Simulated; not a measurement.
# A run on Al₂Cu that went wrong

Someone meant to compute Al₂Cu with r2SCAN, plane waves and PAW and wrote this input.

```yaml
crystal:
  lattice:
    - [4.105182, 0.0, 0.0]
    - [0.0, 4.105182, 0.0]
    - [0.0, 0.0, 2.891313]
  atoms:
    - { symbol: Al, position: [0.5, 0.0, 0.5] }
    - { symbol: Al, position: [0.0, 0.5, 0.5] }
    - { symbol: Cu, position: [0.0, 0.0, 0.0] }
basis:
  ecutwfc: 500
kpoints:
  mp_grid: { grid: [10, 10, 14] }
hamiltonian:
  xc: r2scan
  hubbard: { sites: [{ species: Al, l: f, u_eff: 4.0 }] }
scf:
  occupations: { method: gaussian, width: 0.1 }
output:
  forces: true
  stress: true
  eigenvalues: true
```

Command:

```bash
dft run input.yaml --threads 1 --pin off --max-ram 2560MiB --backend cpu --events-out ev --progress --plain --runs-dir out
```

The program printed:

```text
Error: inconsistent input (hamiltonian.hubbard.sites[].l, hamiltonian.hubbard.sites[].shell): the file of Al doesn't list 4f, and it can't be added: PBE doesn't bind the shell 4f of the free atom, whose level lies at +1.02 eV. Type an atom or ion with it (hamiltonian.pseudopotentials.projection_atoms), take another file or name another shell
```

Question: Name the fault and the cure.

Answer: The fault is a Hubbard U on a shell that the atom lacks. The term needs an orbital to project on. The cure is the entry removed.

The change to the input:

```diff
 hamiltonian:
-  hubbard: { sites: [{ species: Al, l: f, u_eff: 4.0 }] }
```

The mended run converges, with a pressure of -2.16 GPa, no gap.

The mended run took 13 s on 1 thread of Intel(R) Xeon(R) Platinum 8375C CPU @ 2.90GHz (Ice Lake), on a shared host, peak memory 0.57 GiB.